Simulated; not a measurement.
## Gradients and hyperfine constants around a point defect in TiO2 with Cr replacing Ti

Defect: Cr replacing Ti, cell charge -1, 36 atoms; a supercell of TiO2 (rutile type, P4_2/mnm) built from a structure deposited in the COD, with all atoms left at the host's positions.

```cif
data_Ti11CrO24
_symmetry_space_group_name_H-M 'Pmmm'
_symmetry_Int_Tables_number 47
_cell_length_a 6.4944
_cell_length_b 6.4944
_cell_length_c 8.8722
_cell_angle_alpha 90.000
_cell_angle_beta 90.000
_cell_angle_gamma 90.000
loop_
_atom_site_label
_atom_site_type_symbol
_atom_site_symmetry_multiplicity
_atom_site_Wyckoff_symbol
_atom_site_fract_x
_atom_site_fract_y
_atom_site_fract_z
Cr Cr 1 a 0.0000 0.0000 0.0000
Ti2 Ti 2 q 0.0000 0.0000 0.3333
Ti4 Ti 1 f 0.5000 0.5000 0.0000
Ti5 Ti 2 t 0.5000 0.5000 0.3333
Ti7 Ti 2 s 0.5000 0.0000 0.1667
Ti8 Ti 1 d 0.5000 0.0000 0.5000
Ti10 Ti 2 r 0.0000 0.5000 0.1667
Ti11 Ti 1 g 0.0000 0.5000 0.5000
O13 O 2 i 0.3050 0.0000 0.0000
O14 O 4 w 0.3050 0.0000 0.3333
O16 O 2 k 0.8050 0.5000 0.0000
O17 O 4 x 0.8050 0.5000 0.3333
O19 O 4 v 0.5000 0.3050 0.1667
O20 O 2 p 0.5000 0.3050 0.5000
O22 O 4 u 0.0000 0.8050 0.1667
O23 O 2 n 0.0000 0.8050 0.5000
```

One atom of each set is listed.

Method: Kohn–Sham DFT, PBE, plane waves and PAW, scalar-relativistic, collinear spin, 420 eV cutoff, Γ-centred 3×3×2 k-points, Fermi–Dirac smearing 0.01 eV, cell charge -1. Start moments as typed (μB): 3 on each Cr, none on the rest.

C_Q = eQV_zz/h, which is 24.18 MHz for Q = 1 b and V_zz = 10²¹ V/m²; η = (V_xx − V_yy)/V_zz.

Moments used: Q(53Cr) = -150.0 mb; Q(17O) = -25.58 mb; Q(47Ti) = 302.0 mb.

A_iso = (2μ₀/3) g_e μB g_N μN ρ_s(0)/(2S h), the Fermi-contact part, from the all-electron spin density at the nucleus; none is given for heavy atoms that carry spin.

The last gradient column comes from a run on the pure host: its own cell of 6 atoms at the same lattice, PBE, 7×7×11 k-points, atoms as given. Small differences can come from the two k-meshes. Its pressure is 5 GPa.

**Question.** List the sites by distance from the defect with their parameters.

**Answer.** The cell carries 3 unpaired electrons (S = 3/2).

```csv
site,atoms alike,distance (Å),to the next image (Å),V_zz (10²¹ V/m²),η,C_Q (MHz),V_zz (η) in the pure host,m (μB),A_iso (MHz)
Cr,1,0.00,6.49,2.47,0.02,-8.95,Ti -2.27 (0.29),2.19,28.6 (53Cr)
O22,4,1.95,5.43,3.15,0.93,-1.95,2.37 (0.95),0.00,1.9 (17O)
O13,2,1.98,4.51,3.71,0.52,-2.29,2.37 (0.95),-0.01,3.3 (17O)
Ti2,2,2.96,5.91,-2.54,0.32,-18.6,-2.27 (0.29),0.03,-1.4 (47Ti)
O16,2,3.49,3.49,-2.61,0.92,1.62,2.37 (0.95),0.00,0.2 (17O)
O14,4,3.56,5.40,2.29,0.91,-1.42,2.37 (0.95),0.00,0.0 (17O)
Ti10,2,3.57,3.57,-1.27,0.82,-9.29,-2.27 (0.29),0.04,-0.3 (47Ti)
Ti8,1,5.50,5.50,-2.44,0.44,-17.8,-2.27 (0.29),0.01,0.2 (47Ti)
O20,2,5.84,5.84,2.42,0.99,-1.50,2.37 (0.95),0.00,0.0 (17O)
```

The nearest sites are listed, then the nearest (where missing) and the farthest of each element, and those where the tensor moves most or the moment is largest: 9 of 16 sites, with |V_zz| up to 2.51 on the others.

Against the pure host, among the host's own atoms, the gradient tensor moves most on O22 at 1.95 Å, by 2.07 along its most changed direction (V_zz from 2.37 to 3.15); on O20, the farthest listed (5.84 Å), it moves by 0.10. On O16 the largest value lies along another axis than in the host, so the two V_zz can't be compared directly.

The impurity has 6 O at 1.95–1.98 Å.

The defect repeats with the cell of 36 atoms, so it feels its images. O16, Ti10, Ti8 and O20 lie about as near to a second image as to the first, so V_zz and η there (zeros too) aren't those beside a lone defect. A uniform background compensates the cell's charge. The neighbours have not yet relaxed around the defect (largest force 1.3 eV/Å), and relaxing can change the values around it severalfold. Where η is near 1 the sign of V_zz means little. Semilocal functionals spread defect spins too far and underestimate core polarisation. Measured constants also hold orbital terms, which on transition-metal ions can be as large as the contact part and opposite in sign.

Hardware: 4 threads of AMD EPYC 9R45 (Zen 5) (x86_64; 90 cores open to the job, memory cap 8.0 GiB, no GPU), a shared host with a load of 0.5 a core. Wall time 20 s, CPU time 76 s, peak memory 2.2 GiB.
